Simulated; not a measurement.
The system is Nb2AsC.

```
CELL_PARAMETERS angstrom
3.35724 0.00000 0.00000
-1.67862 2.90746 0.00000
0.00000 0.00000 11.93196
ATOMIC_POSITIONS crystal
Nb 0.33333 0.66667 0.09467
Nb 0.66667 0.33333 0.59467
Nb 0.66667 0.33333 0.90533
Nb 0.33333 0.66667 0.40533
As 0.33333 0.66667 0.75000
As 0.66667 0.33333 0.25000
C 0.00000 0.00000 0.00000
C 0.00000 0.00000 0.50000
```

The cell comes from a database or a generator and needn't be the stable form of this composition.

Program: an electronic-structure code. Alike in all runs: task band structure; potentials or basis built-in PAW; no spin polarisation; cell as given; k mesh 9 × 9 × 3; cutoff (eV) 420; smearing fermi-dirac 0.05 eV.

Question: Order these runs on this cell by their pressure, lowest first.
A. level PBEsol+U; U Nb d U = 8 eV; hubbard projectors ortho-atomic (the default); double counting fll (the default)
B. level PBEsol
C. level PBEsol+U; U Nb d U = 4 eV; hubbard projectors ortho-atomic (the default); double counting fll (the default)

Answer: B (-7.9 GPa), C (-6.1 GPa), A (-2.3 GPa).

Caveats: the PAW data sets come from PBE, with cores solved anew for the run's functional, which leaves a small shift of forces and pressure; U without spin polarisation on a metal has little footing (some runs); the U is typed as a test and isn't derived for this compound (some runs).

Wall times with 8 atoms in the input: PBEsol band structure, 12 s; PBEsol+U band structure (2 runs), 10 to 14 s each. They ran on 4 threads of Arm Neoverse V2. Launch command: `dft run input.yaml --threads 4 --pin off --max-ram 11264MiB --backend cpu --events-out ev --progress --plain --runs-dir out`. Each time covers all that its run computed. The hosts were shared, so the times are rough. The program was a development build.
